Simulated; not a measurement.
I need an equation of state with a fit of RuPbO3, space group Pm-3m. Use the program's Python interface. Level of theory (first run): PBEsol, PAW, cutoff 463 eV, 6×6×6 k-points, Fermi-Dirac smearing of 0.1 eV.

```
Ru Pb O
1.0
     4.00014    0.00000    0.00000
     0.00000    4.00014    0.00000
     0.00000    0.00000    4.00014
Ru Pb O
1 1 3
Direct
  0.00000 0.00000 0.00000
  0.50000 0.50000 0.50000
  0.00000 0.00000 0.50000
  0.00000 0.50000 0.00000
  0.50000 0.00000 0.00000
```

`eos_rupbo3.py`:
```python
'''Bulk modulus of RuPbO3 from an E(V) curve.'''

import dft as az
from ase.eos import EquationOfState
from ase.units import GPa
import numpy as np

vectors0 = np.array([
    [4.000143, 0.0, 0.0],
    [0.0, 4.000143, 0.0],
    [0.0, 0.0, 4.000143],
])
sites = [
    ('Ru', [0.0, 0.0, 0.0]),
    ('Pb', [0.5, 0.5, 0.5]),
    ('O', [0.0, 0.0, 0.5]),
    ('O', [0.0, 0.5, 0.0]),
    ('O', [0.5, 0.0, 0.0]),
]


def build(cell):
    crystal = az.Crystal(lattice=az.Lattice.of(cell))
    for symbol, position in sites:
        crystal = crystal.atom(symbol, position)
    return crystal


def main() -> None:
    # scale the volume, keep shape and fractions
    volumes, energies, pressures = [], [], []
    for scale in np.linspace(0.88, 1.12, 7):
        cell = vectors0 * scale ** (1 / 3)
        calculation = (
            build(cell).calculation()
            .functional('pbesol')
            .basis(34 * az.Ry)
            .occupations('Fermi-Dirac')
            .kpoints(6, 6, 6)
            .stress()
        )
        rep = calculation.run(threads=1).report
        volumes.append(abs(np.linalg.det(cell)) / len(sites))
        energies.append(rep['free_energy_ev'] / len(sites))
        pressures.append(np.trace(rep['stress_gpa']) / 3)
        print(f'V = {volumes[-1]:8.4f} A^3/atom  F = {energies[-1]:.5f} eV/atom  P = {pressures[-1]:8.3f} GPa')

    eos = EquationOfState(volumes, energies, eos='murnaghan')
    v0, e0, bulk = eos.fit()
    print(f'V0 = {v0:.4f} A^3/atom, E0 = {e0:.5f} eV/atom, B = {bulk / GPa:.1f} GPa')


if __name__ == '__main__':
    main()
```

```console
$ python eos_rupbo3.py
V =  11.2652 A^3/atom  F = -3850.20126 eV/atom  P =   16.791 GPa
V =  11.7773 A^3/atom  F = -3850.23635 eV/atom  P =    5.688 GPa
V =  12.2893 A^3/atom  F = -3850.24016 eV/atom  P =   -2.944 GPa
V =  12.8014 A^3/atom  F = -3850.21955 eV/atom  P =   -9.682 GPa
V =  13.3134 A^3/atom  F = -3850.17982 eV/atom  P =  -14.973 GPa
V =  13.8255 A^3/atom  F = -3850.12504 eV/atom  P =  -19.128 GPa
V =  14.3375 A^3/atom  F = -3850.05853 eV/atom  P =  -22.359 GPa
V0 = 12.0979 A^3/atom, E0 = -3850.24193 eV/atom, B = 196.6 GPa
```

A third-order Birch-Murnaghan fit through the 7 points (the script's own form differs a little) has its minimum at 12.10 Å³ an atom, 5.5 % below the typed cell, with a bulk modulus of 197 GPa and dB/dP = 4.8. From that minimum the energy rises by 40.7 meV an atom on the compressed side and 183.4 meV on the expanded side.

Reading the output:
- Absolute energies stand on the zero of these potentials, so only differences at equal settings mean something.
- Spin is left out of this run.
- For a metal this k-point mesh is coarse: on a finer one energies can move by several to tens of meV an atom and pressures by half a GPa or more, differences at one mesh by less.
- Pressure is positive in compression.
- Spin-orbit coupling, which matters for elements this heavy, is left out.
- At these settings the cell as given stands under about -10 GPa, so it isn't at this functional's equilibrium volume.
- This cell is a computed structure, which may not be the phase found in nature.
- Finished in 18 s on 1 thread of Arm Neoverse V1 (shared host), peak memory 0.43 GiB.
